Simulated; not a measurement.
Li2FeS2:

```
Fe S Li
1.0
     3.80559    0.00000    0.00000
    -1.90279    3.29573    0.00000
     0.00000    0.00000    6.08492
Fe S Li
1 2 2
Direct
  0.00000 0.00000 0.00000
  0.66667 0.33333 0.22407
  0.33333 0.66667 0.77593
  0.66667 0.33333 0.64084
  0.33333 0.66667 0.35916
```

The cell comes from a database or a generator and needn't be the stable form of this composition.

```yaml
Program: an electronic-structure code
Task: relaxation of cell and atoms
Functional: revPBE
Dispersion: D3(BJ)
Potentials_or_basis: built-in PAW
Cutoff: "420 eV (not typed: the program's choice for these potentials)"
k_mesh: 6 × 6 × 4
Occupations: fermi-dirac, width 0.05 eV
Spin: collinear spin, ferromagnetic start
Starting_moments: "[3.0, 0.0, 0.0, 0.0, 0.0] μB"
```

At the start: volume 15.26 Å³/atom.

How do energy, volume and symmetry change on relaxing?

It ends after 6 steps and the volume is 14.12 Å³/atom (-7.5 %); space group P-3m1 (No. 164, to 0.05 Å); moment 4.00 μB per cell.

The path:
```
step  energy change (eV)  largest force (eV/Å)  volume (Å³)
   1              0.0000                0.0744        76.32
   2             -0.0786                0.0520        72.47
   3             -0.0894                0.0410        70.33
   4             -0.0897                0.0256        70.55
   5             -0.0897                0.0052        70.58
   6             -0.0885                0.0052        70.58
```

Final structure:
```yaml
crystal:
  lattice:
    - [3.70357, 0.00000, 0.00000]
    - [-1.85178, 3.20739, 0.00000]
    - [0.00000, 0.00000, 5.94174]
  atoms:
    - { symbol: Fe, position: [0.00000, 0.00000, 0.00000] }
    - { symbol: S, position: [0.66667, 0.33333, 0.22781] }
    - { symbol: S, position: [0.33333, 0.66667, 0.77219] }
    - { symbol: Li, position: [0.66667, 0.33333, 0.63483] }
    - { symbol: Li, position: [0.33333, 0.66667, 0.36517] }
```

Caveat: the plane-wave basis is chosen anew once the cell has moved, so the energies of steps on either side of that aren't comparable; a cell with one magnetic atom can't hold antiferromagnetic order, which such compounds often take; pairwise dispersion overbinds metals, which lowers pressure and volume; the PAW data sets come from PBE, with cores solved anew for the run's functional, which leaves a small shift of forces and pressure.

The revPBE+D3(BJ) cell relaxation behind this (5 atoms in its input) took 21 s of wall time on 2 threads of Arm Neoverse V2, with a peak memory of 0.42 GiB. The command was `dft run input.yaml --threads 2 --pin off --max-ram 5632MiB --backend cpu --events-out ev --progress --plain --runs-dir out`. The host was shared, and the program was a development build.
